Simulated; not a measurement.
Crystal: B2Ru.

```
Ru B
1.0
     2.86500    0.00000    0.00000
     0.00000    4.64500    0.00000
     0.00000    0.00000    4.04500
Ru B
2 4
Direct
  0.50000 0.50000 0.15080
  0.00000 0.00000 0.84920
  0.50000 0.69100 0.63900
  0.50000 0.30900 0.63900
  0.00000 0.19100 0.36100
  0.00000 0.80900 0.36100
```

```yaml
Program: an electronic-structure code
Task: relaxation of cell and atoms
Functional: r2SCAN
Potentials_or_basis: built-in PAW
Cutoff: "500 eV (not typed: the program's choice for these potentials)"
k_mesh: 9 × 6 × 7
Occupations: fermi-dirac, width 0.05 eV
Spin: no spin polarisation
```

At the start: volume 8.97 Å³/atom.

Problem. Where does the relaxation end?

Solution. It ends after 8 steps and the volume is 8.96 Å³/atom (-0.1 %); space group Pmmn (No. 59, to 0.05 Å).

Step by step:
```csv
step,energy change (eV),largest force (eV/Å),volume (Å³)
1,0.0000,0.4797,53.83
2,-0.0166,0.2930,53.78
3,-0.0250,0.0239,53.71
4,-0.0254,0.0231,53.81
5,-0.0256,0.0016,53.77
6,-0.0255,0.0017,53.77
7,-0.0255,0.0006,53.77
8,-0.0255,0.0006,53.77
```

Final structure:
```
Ru B
1.0
     2.86764    0.00000    0.00000
     0.00000    4.64217    0.00000
     0.00000    0.00000    4.03912
Ru B
2 4
Direct
  0.50000 0.50000 0.15335
  0.00000 0.00000 0.84665
  0.50000 0.69573 0.63745
  0.50000 0.30427 0.63745
  0.00000 0.19573 0.36255
  0.00000 0.80427 0.36255
```

Caveat: the plane-wave basis is chosen anew once the cell has moved, so the energies of steps on either side of that aren't comparable; the PAW data sets come from PBE, with cores solved anew for the run's functional, which leaves a small shift of forces and pressure.

Time and hardware: a run of the r2SCAN cell relaxation behind this (6 atoms in its input) took 52 s (wall time) on 2 threads of Arm Neoverse V2, with a peak memory of 0.54 GiB. Command: `dft run input.yaml --threads 2 --pin off --max-ram 5632MiB --backend cpu --events-out ev --progress --plain --runs-dir out`. The host was shared with other jobs. The program was a development build.
